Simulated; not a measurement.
GeSe:

```
Se Ge
1.0
    10.79000    0.00000    0.00000
     0.00000    3.82000    0.00000
     0.00000    0.00000    4.38000
Se Ge
4 4
Direct
  0.14800 0.25000 0.50300
  0.64800 0.25000 0.99700
  0.35200 0.75000 0.00300
  0.85200 0.75000 0.49700
  0.87900 0.25000 0.10600
  0.37900 0.25000 0.39400
  0.62100 0.75000 0.60600
  0.12100 0.75000 0.89400
```

Base run:

| Quantity | Value |
| --- | --- |
| Program | unnamed code |
| Functional | r2SCAN |
| Potentials or basis | built-in PAW |
| Cutoff | 500 eV (not typed: the program's choice for these potentials) |
| k mesh | 3 × 7 × 6 |
| Occupations | fermi-dirac, width 0.05 eV |
| Spin | no spin polarisation |

Its results: band gap on the k mesh 0.85 eV, indirect (least direct gap 0.94 eV); pressure 1.9 GPa; largest force 0.212 eV/Å.

Question: After a change of settings the same cell gave: band gap on the k mesh 0.58 eV, indirect (least direct gap 0.69 eV); pressure -1.7 GPa; largest force 0.163 eV/Å. Which change was it?
A. functional from r2SCAN to LDA; cutoff from 500 eV (not typed: the program's choice for these potentials) to 420 eV (not typed: the program's choice for these potentials)
B. functional from r2SCAN to PBEsol; cutoff from 500 eV (not typed: the program's choice for these potentials) to 420 eV (not typed: the program's choice for these potentials)
C. functional from r2SCAN to BLYP; cutoff from 500 eV (not typed: the program's choice for these potentials) to 420 eV (not typed: the program's choice for these potentials)

Answer: A.

r2SCAN gives the wider gap, since meta-GGAs in the generalised Kohn-Sham scheme recover part of the derivative discontinuity.

Caveats: the PAW data sets come from PBE, with cores solved anew for the run's functional, which leaves a small shift of forces and pressure.

Runs at the PBE level aren't shown here.

Wall times with 8 atoms in the input: BLYP band structure, 18 s; PBEsol band structure, 21 s; LDA band structure, 28 s; r2SCAN band structure, 43 s. They ran on 4 threads of Intel Xeon at 2.7 GHz. Launch command: `dft run input.yaml --threads 4 --pin off --max-ram 11264MiB --backend cpu --events-out ev --progress --plain --runs-dir out`. This isn't a like-for-like benchmark. The hosts were shared with other jobs. The program was a development build.
